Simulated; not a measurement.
Single points with r2SCAN, PAW, spin-restricted, at the geometries given.

**Question.** Rank them by pressure, from most stretched to most compressed.
A.
Rb2Pt3S4 (500 eV, 5×5×5 mesh on the cell that ran, as a rule the primitive one, fermi-dirac 0.1 eV)
```cif
data_structure
_symmetry_space_group_name_H-M 'Fmmm'
_symmetry_Int_Tables_number 69
_cell_length_a 6.3426
_cell_length_b 10.7596
_cell_length_c 13.2014
_cell_angle_alpha 90.000
_cell_angle_beta 90.000
_cell_angle_gamma 90.000
_cell_volume 900.91
loop_
_atom_site_label
_atom_site_type_symbol
_atom_site_symmetry_multiplicity
_atom_site_Wyckoff_symbol
_atom_site_fract_x
_atom_site_fract_y
_atom_site_fract_z
_atom_site_occupancy
Rb1 Rb 8 i 0.00000 0.00000 0.34300 1
Pt1 Pt 4 a 0.00000 0.00000 0.00000 1
S1 S 16 m 0.50000 0.67000 0.12000 1
Pt2 Pt 8 e 0.75000 0.75000 0.00000 1
```
B.
SrIr2 (500 eV, 8×8×8 mesh on the cell that ran, as a rule the primitive one, fermi-dirac 0.1 eV)
```
Sr Ir
1.0
     0.00000    3.94318    3.94318
     3.94318    0.00000    3.94318
     3.94318    3.94318    0.00000
Sr Ir
2 4
Direct
  0.00000 0.00000 0.00000
  0.25000 0.25000 0.25000
  0.62500 0.62500 0.62500
  0.12500 0.62500 0.62500
  0.62500 0.62500 0.12500
  0.62500 0.12500 0.62500
```
C.
LaMg (500 eV, 9×9×9 mesh on the cell that ran, as a rule the primitive one, fermi-dirac 0.1 eV)
```
Mg La
1.0
     3.88941    0.00000    0.00000
     0.00000    3.88941    0.00000
     0.00000    0.00000    3.88941
Mg La
1 1
Cartesian
  0.0000 0.0000 0.0000
  1.9447 1.9447 1.9447
```

**Answer.** B (-9.8 GPa), A (-2.8 GPa), C (2.8 GPa).

Origins: Rb2Pt3S4, a database entry at a rescaled volume; LaMg, a known structure type with other elements, at an estimated volume; SrIr2, a database entry at a rescaled volume. Caveats for one or more cells: many states at the Fermi level without spin polarisation, so a magnetic state may lie lower.

Run times: 3 timed runs behind this (inputs of 2 to 9 atoms) needed 14 s to 3 min of wall time each, on one thread (processor not recorded). The program was a development build.
